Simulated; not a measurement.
A vibration from a frozen displacement in Si

Level of theory: DFT PBE, scalar-relativistic, plane waves, PAW. The runs took a 420 eV cutoff, a Γ-centred 12×12×12 mesh and Gaussian smearing (0.15 eV). No spin polarisation. Energies are free energies at this smearing, counted from the undisturbed cell; pressure is positive in compression.

The undisturbed cell (relaxed at this level; this form isn't the usual structure):

```
Si
1.0
     0.00000    0.00000    4.99382
     5.28423    0.00000    0.00000
    -2.64212    4.57628    0.00000
Si
8
Direct
  0.00000 0.00000 0.00000
  0.50000 0.00000 0.00000
  0.00000 0.00000 0.50000
  0.50000 0.00000 0.50000
  0.00000 0.50000 0.00000
  0.50000 0.50000 0.00000
  0.00000 0.50000 0.50000
  0.50000 0.50000 0.50000
```

Atom 1 (Si) is moved by x along the Cartesian unit vector (0.000, 0.000, -1.000); the cell and all other atoms stay fixed. The cell's volume is 120.76 Å³; the moved atoms weigh 28.085 u together and the others 196.595 u. Some rows repeat others by symmetry and weren't run.

```
  x (Å)  ΔE (meV/cell) total force on the moved atoms along the move (eV/Å) pressure (GPa)
-0.2000         137.42                                                1.5396          0.6986
-0.1750         102.16                                                1.2842          0.5384
-0.1500          73.03                                                1.0497          0.4015
-0.1250          49.50                                                0.8359          0.2869
-0.1000          31.07                                                0.6425          0.1940
-0.0750          17.23                                                0.4673          0.1223
-0.0500           7.59                                                0.3055          0.0717
-0.0250           1.89                                                0.1513          0.0415
 0.0000           0.00                                                0.0000          0.0316
 0.0250           1.89                                               -0.1513          0.0415
 0.0500           7.59                                               -0.3055          0.0717
 0.0750          17.23                                               -0.4673          0.1223
 0.1000          31.07                                               -0.6425          0.1940
 0.1250          49.50                                               -0.8359          0.2869
 0.1500          73.03                                               -1.0497          0.4015
 0.1750         102.16                                               -1.2842          0.5384
 0.2000         137.42                                               -1.5396          0.6986
```

Task: What frequency belongs to this motion?

Result: The force constant is k = −dF/dx = 6.052 eV/Å², from the parabola through x = -0.0250, 0 and 0.0250. In every cell the moved atoms swing against the rest, so the mass is μ = m₁m₂/(m₁ + m₂) = 24.574 u, and ν̃ = 521.5 cm⁻¹ × √(|k|/μ) = 259 cm⁻¹. The pattern needn't be a normal mode: ν̃² is then a weighted mean of the squared nonzero frequencies at the zone centre of this cell, so it lies between the lowest and the highest of them.

Task: How far does the harmonic law reach?

Result: At x = -0.200 Å, kx²/2 = 121.04 meV against the computed 137.42 meV (+13.5 %): the well stiffens in this direction at large amplitude.

Task: The pressure changes with x². What does that say about the frequency under compression?

Result: With E = k(V)x²/2, k ∝ V^(−2γ) and x scaling with the cell as V^(1/3), P − P0 = −∂E/∂V = (2γ − 2/3) ΔE/V. At x = 0.0500 Å, V(P − P0) = 120.76 × 0.04011 / 160.2 eV = 30.23 meV and ΔE = 7.59 meV, so γ = 1/3 + V(P − P0)/(2ΔE) = 2.33. This is the Grüneisen parameter of the motion under uniform scaling of the cell: shrinking the cell evenly by 1 % in volume raises the frequency by about 2.33 %.

In a metal these slopes depend on the k mesh and the smearing.

Cost: 9 runs of about 2 core-minutes in all, on Intel Xeon 6975P-C (Granite Rapids) (shared hosts).